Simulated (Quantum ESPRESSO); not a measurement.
# TiAs (P6_3/mmc) in Quantum ESPRESSO: single point with PBE

Aim: the single point of TiAs with PBE.

Program: Quantum ESPRESSO 7.5. These are calculated values, not measurements. Logs are shortened: lines on timing, memory, paths and dates and some standing lists are left out, and cuts for length are marked.

### Step 1. The structure

The structure is hexagonal, space group P6_3/mmc (No. 194). The conventional cell has a = 3.680 Å, b = 3.680 Å, c = 6.024 Å, α = 90.00°, β = 90.00°, γ = 120.00°. As (site symmetry -6m2) has 6 Ti at 2.60 Å as nearest neighbours. Around Ti (site symmetry -3m) lie 6 As at 2.60 Å.

The cell is a database's computed one.

### Step 2. Single point, PBE

Contents of run.py:

```python
import numpy as np
from ase.calculators.espresso import Espresso, EspressoProfile
from ase import Atoms

atoms = Atoms(['As', 'As', 'Ti', 'Ti'],
              cell=[[3.6801875022, 0.0, 0.0], [-1.8400937511, 3.1871358676, 0.0], [0.0, 0.0, 6.02366704]],
              scaled_positions=[[0.3333333333, 0.6666666667, 0.25], [0.6666666667, 0.3333333333, 0.75], [0.0, 0.0, 0.0], [0.0, 0.0, 0.5]],
              pbc=True)

input_data = {
    'control': {'calculation': 'scf', 'prefix': 'pwscf', 'outdir': './tmp', 'tprnfor': True, 'tstress': True, 'disk_io': 'nowf'},
    'system': {'ecutwfc': 55.0, 'ecutrho': 440.0, 'nbnd': 25, 'occupations': 'smearing', 'smearing': 'fd', 'degauss': 0.00367493},
    'electrons': {'conv_thr': 8e-10, 'electron_maxstep': 120, 'mixing_beta': 0.5},
}
pseudopotentials = {'As': 'As.pbe-n-rrkjus_psl.0.2.UPF', 'Ti': 'ti_pbe_v1.4.uspp.F.UPF'}
profile = EspressoProfile(command='pw.x', pseudo_dir='pseudo')
dft = Espresso(profile=profile, input_data=input_data, pseudopotentials=pseudopotentials, kpts=(8, 8, 5), koffset=(0, 0, 0))
atoms.calc = dft

print(f'energy {atoms.get_potential_energy():.8f} eV')
print('forces (eV/A)')
print(np.round(atoms.get_forces(), 6))
print('stress (eV/A^3, Voigt)')
print(np.round(atoms.get_stress(), 8))
print(f'Fermi level {dft.get_fermi_level():.4f} eV')
```

Potentials or basis: SSSP 1.3 efficiency PBE.

Launch:

```console
> OMP_NUM_THREADS=1 python run.py
```

What it wrote:

```text
energy -3743.86334778 eV
forces (eV/A)
[[ 0.  0.  0.]
 [ 0.  0.  0.]
 [ 0. -0.  0.]
 [ 0.  0.  0.]]
stress (eV/A^3, Voigt)
[-0.00440807 -0.00440807 -0.01561786 -0.         -0.          0.        ]
Fermi level 11.4457 eV
```

espresso.pwi:

```text
&CONTROL
   calculation      = 'scf'
   tstress          = .true.
   tprnfor          = .true.
   outdir           = './tmp'
   prefix           = 'pwscf'
   disk_io          = 'nowf'
   pseudo_dir       = 'pseudo'
/
&SYSTEM
   nbnd             = 25
   ecutwfc          = 55.0
   ecutrho          = 440.0
   occupations      = 'smearing'
   degauss          = 0.00367493
   smearing         = 'fd'
   ntyp             = 2
   nat              = 4
   ibrav            = 0
/
&ELECTRONS
   electron_maxstep = 120
   conv_thr         = 8e-10
   mixing_beta      = 0.5
/
&IONS
/
&CELL
/
&FCP
/
&RISM
/
ATOMIC_SPECIES
As 74.921595 As.pbe-n-rrkjus_psl.0.2.UPF
Ti 47.867 ti_pbe_v1.4.uspp.F.UPF

K_POINTS automatic
8 8 5  0 0 0

CELL_PARAMETERS angstrom
3.68018750220000 0.00000000000000 0.00000000000000
-1.84009375110000 3.18713586760000 0.00000000000000
0.00000000000000 0.00000000000000 6.02366704000000

ATOMIC_POSITIONS angstrom
As -0.0000000002 2.1247572452 1.5059167600  
As 1.8400937513 1.0623786224 4.5177502800  
Ti 0.0000000000 0.0000000000 0.0000000000  
Ti 0.0000000000 0.0000000000 3.0118335200
```

espresso.pwo:

```text
This program is part of the open-source Quantum ESPRESSO suite
     for quantum simulation of materials; please cite
         "P. Giannozzi et al., J. Phys.:Condens. Matter 21 395502 (2009);
         "P. Giannozzi et al., J. Phys.:Condens. Matter 29 465901 (2017);
         "P. Giannozzi et al., J. Chem. Phys. 152 154105 (2020);
     in publications or presentations arising from this work. More details at

Warning: card &CELL ignored
Warning: card &FCP ignored
Warning: card &RISM ignored

     Message from routine setup:
     using ibrav=0 with symmetry is DISCOURAGED, use correct ibrav instead

     G-vector sticks info
     --------------------
     sticks:   dense  smooth     PW     G-vecs:    dense   smooth      PW
     Sum        1483     745    211                74375    26285    4163

     Using Slab Decomposition

     bravais-lattice index     =            0
     lattice parameter (alat)  =       6.9545  a.u.
     unit-cell volume          =     476.7910 (a.u.)^3
     number of atoms/cell      =            4
     number of atomic types    =            2
     number of electrons       =        34.00
     number of Kohn-Sham states=           25
     kinetic-energy cutoff     =      55.0000  Ry
     charge density cutoff     =     440.0000  Ry
     scf convergence threshold =      8.0E-10
     mixing beta               =       0.5000
     number of iterations used =            8  plain     mixing
     Exchange-correlation=  SLA  PW   PBX  PBC
                           (   1   4   3   4   0   0   0)

     celldm(1)=   6.954546  celldm(2)=   0.000000  celldm(3)=   0.000000
     celldm(4)=   0.000000  celldm(5)=   0.000000  celldm(6)=   0.000000

     crystal axes: (cart. coord. in units of alat)
               a(1) = (   1.000000   0.000000   0.000000 )
               a(2) = (  -0.500000   0.866025   0.000000 )
               a(3) = (   0.000000   0.000000   1.636783 )

     reciprocal axes: (cart. coord. in units 2 pi/alat)
               b(1) = (  1.000000  0.577350 -0.000000 )
               b(2) = (  0.000000  1.154701  0.000000 )
               b(3) = (  0.000000 -0.000000  0.610955 )

     PseudoPot. # 1 for As read from file:
     As.pbe-n-rrkjus_psl.0.2.UPF
[... 39 lines left out ...]
        k(    1) = (   0.0000000   0.0000000   0.0000000), wk =   0.0062500
        k(    2) = (   0.0000000   0.0000000   0.1221909), wk =   0.0125000
        k(    3) = (   0.0000000   0.0000000   0.2443819), wk =   0.0125000
        k(    4) = (   0.0000000   0.1443376   0.0000000), wk =   0.0375000
        k(    5) = (   0.0000000   0.1443376   0.1221909), wk =   0.0750000
        k(    6) = (   0.0000000   0.1443376   0.2443819), wk =   0.0750000
[... 22 lines left out ...]
        k(   29) = (   0.2500000   0.5773503   0.1221909), wk =   0.0750000
        k(   30) = (   0.2500000   0.5773503   0.2443819), wk =   0.0750000

     Dense  grid:    74375 G-vectors     FFT dimensions: (  48,  48,  80)

     Smooth grid:    26285 G-vectors     FFT dimensions: (  36,  36,  54)

     Initial potential from superposition of free atoms

     starting charge      31.9994, renormalised to      34.0000

     negative rho (up, down):  2.472E-03 0.000E+00
     Starting wfcs are   28 randomized atomic wfcs

     Self-consistent Calculation

     iteration #  1     ecut=    55.00 Ry     beta= 0.50
     Davidson diagonalization with overlap
     ethr =  1.00E-02,  avg # of iterations =  3.1

     negative rho (up, down):  2.956E-03 0.000E+00
[... 67 lines left out ...]
     iteration #  9     ecut=    55.00 Ry     beta= 0.50
     Davidson diagonalization with overlap
     ethr =  4.52E-11,  avg # of iterations =  3.9

     negative rho (up, down):  9.054E-04 0.000E+00

     End of self-consistent calculation

          k = 0.0000 0.0000 0.0000 (  3309 PWs)   bands (ev):

   -45.9070 -45.8791 -22.2210 -22.2210 -22.1934 -22.1904 -22.1904 -21.9139
    -1.3695   0.7284   5.4593   8.5639   8.5639  10.0797  11.2248  11.2248
    11.3635  11.3635  12.2084  12.2498  12.2498  12.9706  12.9706  14.5209
    15.6911
[... 199 lines left out ...]
   -45.8924 -45.8839 -22.2605 -22.2485 -22.2438 -22.2326 -22.0833 -22.0003
     0.7859   0.7917   6.5056   6.6935   7.6032   8.1442   8.7397   8.7507
    11.5725  11.6963  12.3293  12.6943  12.8673  13.1110  13.3251  13.7398
    15.7940

     the Fermi energy is    11.4457 ev

!    total energy              =    -275.16890477 Ry
     estimated scf accuracy    <          3.8E-10 Ry
     smearing contrib. (-TS)   =      -0.00260656 Ry
     internal energy E=F+TS    =    -275.16629821 Ry

     The total energy is F=E-TS. E is the sum of the following terms:
     one-electron contribution =    -101.15438039 Ry
     hartree contribution      =      62.86783343 Ry
     xc contribution           =     -54.75664343 Ry
     ewald contribution        =    -182.12310782 Ry

     convergence has been achieved in   9 iterations

     negative rho (up, down):  9.054E-04 0.000E+00

     Forces acting on atoms (cartesian axes, Ry/au):

     atom    1 type  1   force =     0.00000000    0.00000000    0.00000000
     atom    2 type  1   force =     0.00000000    0.00000000    0.00000000
     atom    3 type  2   force =     0.00000000   -0.00000000    0.00000000
     atom    4 type  2   force =     0.00000000    0.00000000    0.00000000

     Total force =     0.000000     Total SCF correction =     0.000000

     Computing stress (Cartesian axis) and pressure

     negative rho (up, down):  9.054E-04 0.000E+00
          total   stress  (Ry/bohr**3)                   (kbar)     P=       13.05
   0.00004801  -0.00000000   0.00000000            7.06       -0.00        0.00
  -0.00000000   0.00004801   0.00000000           -0.00        7.06        0.00
  -0.00000000  -0.00000000   0.00017010           -0.00       -0.00       25.02

=------------------------------------------------------------------------------=
   JOB DONE.
=------------------------------------------------------------------------------=
```

It took 52 s on 1 thread of Arm Neoverse V1, shared host; peak memory 0.33 GiB.

Results:

```yaml
Free_energy: -3743.8637 eV
Pressure: 1.3 GPa
Band_gap_on_the_k_mesh: none (metal or under the smearing width)
```

Levels at points of the mesh, in eV from the Fermi level:
```
            k point  band 14  band 15  band 16  band 17  band 18  band 19  band 20  band 21
 (0.00, 0.00, 0.00)    -1.37    -0.22    -0.22    -0.08    -0.08     0.76     0.80     0.80
(0.00, -0.50, 0.00)    -3.05    -2.92    -1.54    -1.44     0.58     1.03     1.08     1.31
```

### Step 3. The reference run

An earlier run on the cell as given: functional PBE; potentials or basis SSSP 1.3 efficiency PBE; cutoff 748 eV; density cutoff 5987 eV; k mesh 8 × 8 × 5; occupations fermi-dirac, width 0.05 eV; no spin polarisation.

* Pressure: 1.3 GPa
* Band gap on the k mesh: none (metal or under the smearing width)
